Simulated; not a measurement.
**PrSb: band structure with HSEsol**

The system is PrSb.

```
Pr Sb
1.0
     0.00000    3.18050    3.18050
     3.18050    0.00000    3.18050
     3.18050    3.18050    0.00000
Pr Sb
1 1
Direct
  0.00000 0.00000 0.00000
  0.50000 0.50000 0.50000
```

* Program: an electronic-structure code
* Task: band structure
* Functional: HSEsol
* Potentials or basis: built-in PAW
* Cutoff: 420 eV (not typed: the program's choice for these potentials)
* k mesh: 4 × 4 × 4
* Occupations: fermi-dirac, width 0.05 eV
* Spin: collinear spin, ferromagnetic start
* Starting moments: [2.0, 0.0] μB
* Path: [["G", "X", "W", "K", "G", "L", "U", "W", "L", "K"], ["U", "X"]]
* Points for each segment of the path: 4

The pressure is -1.3 GPa, the band gap on the k mesh is none (metal or under the smearing width) and the net moment is 1.97 μB per cell. The absolute moment is 2.19 μB per cell and the site moments are Pr +2.03; Sb -0.08 μB.

Levels at the corners of the path, in eV from the Fermi level:
Spin up:
```
point  band 14  band 15  band 16  band 17  band 18  band 19
    Γ    -0.96     1.30     1.30     1.30     1.89     1.89
    X    -1.08    -0.56    -0.04     0.49     0.49     2.21
    W    -2.26    -0.06    -0.06     0.09     1.97     1.97
    K    -1.66    -0.07    -0.05     0.14     1.20     2.16
    Γ    -0.96     1.30     1.30     1.30     1.89     1.89
    L    -2.30    -0.07     0.08     0.08     2.15     2.15
    U    -1.66    -0.07    -0.05     0.14     1.20     2.16
    W    -2.26    -0.06    -0.06     0.09     1.97     1.97
    L    -2.30    -0.07     0.08     0.08     2.15     2.15
    K    -1.66    -0.07    -0.05     0.14     1.20     2.16
    U    -1.66    -0.07    -0.05     0.14     1.20     2.16
    X    -1.08    -0.56    -0.04     0.49     0.49     2.21
```
Spin down:
```tsv
point	band 9	band 10	band 11	band 12	band 13	band 14	band 15	band 16	band 17	band 18
Γ	-19.17	-10.69	0.04	0.04	0.04	1.54	1.54	1.54	2.17	2.17
X	-19.28	-9.85	-2.51	-0.82	-0.82	-0.30	3.06	3.23	3.23	3.25
W	-19.28	-9.51	-2.51	-2.23	-2.23	2.35	2.35	3.20	3.20	3.20
K	-19.24	-9.54	-2.67	-2.41	-1.62	1.27	2.97	3.15	3.19	3.23
Γ	-19.17	-10.69	0.04	0.04	0.04	1.54	1.54	1.54	2.17	2.17
L	-19.17	-9.03	-4.33	-2.29	-2.29	2.65	2.96	2.96	3.30	3.34
U	-19.24	-9.54	-2.67	-2.41	-1.62	1.27	2.97	3.15	3.19	3.23
W	-19.28	-9.51	-2.51	-2.23	-2.23	2.35	2.35	3.20	3.20	3.20
L	-19.17	-9.03	-4.33	-2.29	-2.29	2.65	2.96	2.96	3.30	3.34
K	-19.24	-9.54	-2.67	-2.41	-1.62	1.27	2.97	3.15	3.19	3.23
U	-19.24	-9.54	-2.67	-2.41	-1.62	1.27	2.97	3.15	3.19	3.23
X	-19.28	-9.85	-2.51	-0.82	-0.82	-0.30	3.06	3.23	3.23	3.25
```

Wall time 58 s on 1 × NVIDIA H100 80GB HBM3 with 2 threads of AMD EPYC 7R13 Processor (Zen 3), on a shared host, peak memory 1.7 GiB.

Caveat: the k mesh is coarse (spacing up to 0.43 Å⁻¹), so the values aren't converged, least of all with exact exchange; the magnetic or orbital state may not be the lowest; spin-orbit coupling is left out, which moves the levels of the heavy elements; the PAW data sets come from PBE, with cores solved anew for the run's functional, which leaves a small shift of forces and pressure; the thresholds are loose for stress. The state reached can hang on the start; a lower one may exist.
